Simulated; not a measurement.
## SrGaSnH squeezed and stretched

A database entry relaxed whole under r2SCAN (P3m1):

```
CELL_PARAMETERS angstrom
4.44957 0.00000 0.00000
-2.22478 3.85344 0.00000
0.00000 0.00000 5.15620
ATOMIC_POSITIONS crystal
Sr 0.00000 0.00000 0.00241
Ga 0.66667 0.33333 0.59950
Sn 0.33333 0.66667 0.45551
H 0.66667 0.33333 0.93188
```

The cell was scaled uniformly, its shape held, and the atoms relaxed at each volume with plane-wave PAW DFT (r2SCAN, 500 eV, 6×6×6 Γ-centred mesh, fermi-dirac occupations of width 0.020 eV; no spin, no spin-orbit coupling). One row is withheld.

| volume (Å³/atom) | energy over the lowest (meV/atom) | pressure (GPa) | gap over mesh and path (eV) |
| --- | --- | --- | --- |
| 20.776 | 12.9 | 3.32 | 0.721 |
| 21.218 | 5.5 | 2.09 | 0.751 |
| 21.660 | 1.3 | 0.98 | 0.758 |
| 22.102 | 0.0 | -0.01 | 0.760 |
| 22.544 | 1.3 | -0.91 | 0.761 |
| 22.986 | ? | ? | ? |
| 23.428 | 10.7 | -2.43 | 0.596 |

Question: Fit the pressures of the other rows to the third-order Birch-Murnaghan form.

Answer: With f = [(V₀/V)^(2/3) − 1]/2 and P = 3B₀f(1 + 2f)^(5/2)[1 + 3(B₀′ − 4)f/2], least squares gives V₀ = 22.09 Å³ an atom, B₀ = 47.2 GPa and B₀′ = 4.4; the rows miss the fit by less than 0.01 GPa. The slope of the energies differs from these pressures by less than 0.05 GPa.

Question: How does the gap move with volume?

Answer: It runs from 0.72 eV at the smallest volume to 0.60 eV at the largest, not along one parabola: a band edge changes its place in the zone on the way, so no one slope is given.

Question: What does the withheld row hold?

Answer: The fit gives -1.71 GPa at 22.986 Å³; the run gave -1.71 GPa and 4.9 meV an atom. Its gap is 0.698 eV.

Caveats: the shape of the cell was held, so B₀ is an upper bound where the axes differ in stiffness; 0 K, fixed nuclei; the symmetry was kept, and this need not be the phase that is stable at 0 K; one mesh for all volumes; no spin-orbit coupling, which narrows gaps of heavier elements; pressure is positive in compression.

Time and hardware: 8 timed runs behind this (inputs of 4 atoms) took 22 to 53 s of wall time each (median 39 s), on 2 threads of Intel Xeon Platinum 8488C (Sapphire Rapids). Launch command: `dft run input.yaml --threads 2 --pin off --max-ram 5632MiB --backend cpu --events-out ev --progress --plain --runs-dir out`. The hosts were shared, so the times are rough. The program was a development build.
